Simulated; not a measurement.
Cu₂Sb: strain energy, fitted

Cu₂Sb, P4/nmm, a = 3.958 Å, c = 6.042 Å. The structure is a COD entry; whether it is the stable form wasn't checked. The program: PBEsol, PAW, 420 eV, Γ-centred 10×10×6 mesh on 6 atoms, Gaussian smearing 0.10 eV; no spin polarisation. Series: uniaxial strain along c, with a, b and atoms relaxed; x is the strain in per cent. y is the free energy over the unstrained cell, V0 = 15.773 Å³/atom.

```
x (%) y (meV/atom)
 -4.5             ?
 -3.0          5.87
 -1.5          1.43
  0.0          0.00
  1.5          1.24
  3.0          4.72
  4.5         10.32
```

Q: Fit y = c2 x² + c3 x³ to the other rows, turn c2 into a modulus, and predict the missing energy.

A: Least squares on the rows shown. y = 0.5932 x² − 0.01900 x³. In eV per unit strain² c2 is 5.932; this is Young's modulus along the axis (E = ½ Y V0 ε²): 2 × 5.932 × 160.2 / (15.773) = 120 GPa. At x = -4.5 the fit asked for gives 13.74 meV/atom. The run gave 12.96 meV/atom, so the fit is 0.78 meV/atom too high, 6 % of the span of the series, against an rms of 0.05 meV/atom on the fitted rows. The row lies outside the fitted range. With a term in x⁴ added, a fit to the same known rows predicts 14.17 meV/atom, further off still.

Wall time of the runs with 6 atoms in the input, where recorded: PBEsol single point, 37 s on one thread of Arm Neoverse V1; PBEsol cell relaxation (6 runs), 72 to 88 s each on one thread of Intel Xeon 6975P-C (Granite Rapids). This isn't a like-for-like benchmark. The hosts were shared, so the times are rough. The program was a development build.
